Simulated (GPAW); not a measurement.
The system is BaFeO3.

```
Ba Fe O
1.0
     4.02000    0.00000    0.00000
     0.00000    4.02000    0.00000
     0.00000    0.00000    4.02000
Ba Fe O
1 1 3
Direct
  0.00000 0.00000 0.00000
  0.50000 0.50000 0.50000
  0.50000 0.00000 0.50000
  0.00000 0.50000 0.50000
  0.50000 0.50000 0.00000
```

Base run:

```yaml
Program: GPAW 26.7.0
Functional: PBEsol
Potentials_or_basis: PAW data sets generated in the run's folder for this functional
Cutoff: 800 eV
Basis: pw
k_mesh: 7 × 7 × 7
Occupations: fermi-dirac, width 0.05 eV
Spin: collinear spin, ferromagnetic start
Starting_moments: "[0.0, 3.0, 0.0, 0.0, 0.0] μB"
```

Its results: pressure -10.5 GPa; net moment 3.86 μB per cell; site moments Ba +0.01; Fe +3.13; O +0.13 μB.

Problem. After a change of settings the same cell gave: pressure -1.2 GPa; net moment 4.16 μB per cell; site moments Ba -0.00; Fe +4.31; O -0.05 μB. Which change was it?
A. k mesh from 7 × 7 × 7 to 6 × 6 × 6; hubbard terms from none to Fe d U = 8 eV
B. k mesh from 7 × 7 × 7 to 6 × 6 × 6; hubbard terms from none to Fe d U = 1 eV
C. k mesh from 7 × 7 × 7 to 6 × 6 × 6

Solution. A.

Caveats: a cell with one magnetic atom can't hold antiferromagnetic order, which such compounds often take.

Not every run made on this cell is shown here.

Time and hardware: 8 timed runs behind this (inputs of 5 atoms) took 42 s to 4.1 min of wall time each (median 3.5 min), on one thread of AMD EPYC 9R45 (Zen 5) or Intel Xeon 6975P-C (Granite Rapids). The hosts were shared with other jobs, which can slow a run.
